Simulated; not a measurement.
# CuF2 (P2_1/c): which electronic and magnetic state is lowest

An exercise on one series of results from a longer session: the logs are not shown, and one member is left open.

Computed with an electronic-structure code (DFT r²SCAN, scalar-relativistic, plane waves, PAW, unless a step's input says otherwise).

2 further runs of the same task are left out: 2 that didn't finish. Runs told in other sessions of the task aren't counted.

### The structure to begin with

Symmetry: P2_1/c, No. 14, monoclinic system. The conventional cell has a = 3.334 Å, b = 4.494 Å, c = 5.299 Å, α = 90.00°, β = 120.29°, γ = 90.00°. Cu (site symmetry -1) has 4 F at 1.90 to 1.92 Å in its first shell of neighbours. Around F (site symmetry 1) lie 2 Cu at 1.90 to 1.92 Å.

Structure file:

```cif
data_structure
_symmetry_space_group_name_H-M 'P 1'
_symmetry_Int_Tables_number 1
_cell_length_a 3.3345
_cell_length_b 4.4940
_cell_length_c 5.2985
_cell_angle_alpha 90.000
_cell_angle_beta 120.288
_cell_angle_gamma 90.000
_cell_volume 68.56
loop_
_atom_site_label
_atom_site_type_symbol
_atom_site_fract_x
_atom_site_fract_y
_atom_site_fract_z
_atom_site_occupancy
Cu1 Cu 0.00000 0.00000 0.00000 1
Cu2 Cu 0.00000 0.50000 0.50000 1
F1 F 0.25600 0.30335 0.29014 1
F2 F 0.74400 0.80335 0.20986 1
F3 F 0.74400 0.69665 0.70986 1
F4 F 0.25600 0.19665 0.79014 1
```

An earlier run at r²SCAN left this cell at 11.427 Å³/atom and 0.05 GPa (10×6×6 mesh), gap on the mesh 0.75 eV, spin moments in the atoms' spheres Cu 0.78; F 0.11 μB.

The first run:

Contents of input.yaml:

```yaml
crystal:
  lattice:
    - [3.3342088695, 0.0, 0.0428673069]
    - [0.0, 4.4940470066, 0.0]
    - [-2.7309321189, 0.0, 4.5405467612]
  atoms:
    - { symbol: Cu, position: [0.0, 0.0, 0.0] }
    - { symbol: Cu, position: [0.0, 0.5, 0.5] }
    - { symbol: F, position: [0.2559950224, 0.3033450663, 0.2901352005] }
    - { symbol: F, position: [0.7440049776, 0.8033450663, 0.2098647995] }
    - { symbol: F, position: [0.7440049776, 0.6966549337, 0.7098647995] }
    - { symbol: F, position: [0.2559950224, 0.1966549337, 0.7901352005] }
basis:
  ecutwfc: 500
  ecutrho_ratio: 4
kpoints:
  mp_grid: { grid: [10, 6, 6] }
hamiltonian:
  xc: r2scan
scf:
  occupations: { method: gaussian, width: 0.05 }
output:
  forces: true
  stress: true
  eigenvalues: true
```

Command:

```sh
$ dft run input.yaml --threads 4 --pin off --max-ram 7168MiB --backend cpu --events-out ev --progress --plain --runs-dir out
```

Steps of the session up to this table: No spin polarisation; Antiferromagnetic in the cell, signs +-; Small parallel starting moments.

One table of the session follows, with a row left open; its other results are not shown here.

It belongs to the step «The magnetic starts side by side». 

| start | from the base state (meV/atom) | pressure (GPa) |
| --- | --- | --- |
| ferromagnetic | 0.0 | 0.05 |
| no spin polarisation | 129.2 | -0.95 |
| antiferromagnetic in the cell, signs +- | ? | ? |
| small parallel starting moments | 0.0 | 0.05 |

Q: Estimate the row for antiferromagnetic in the cell, signs +- from the others.

As computed: from the base state (meV/atom): -6.4; pressure (GPa): -0.25. In the column «from the base state (meV/atom)» it is the lowest.

Limits of these values: Only a few orders and starts were tried, so a lower state isn't excluded. Warnings in the runs' records: stability check not made.

Wall times with 6 atoms in the input, where recorded: r2SCAN single point (3 runs), 10 to 52 s each; r2SCAN fixed-volume relaxation (3 runs), 66 s to 2.4 min each. They ran on 4 threads of Arm Neoverse V2. Each time covers all that its run computed. The hosts were shared with other jobs. The program was a development build.
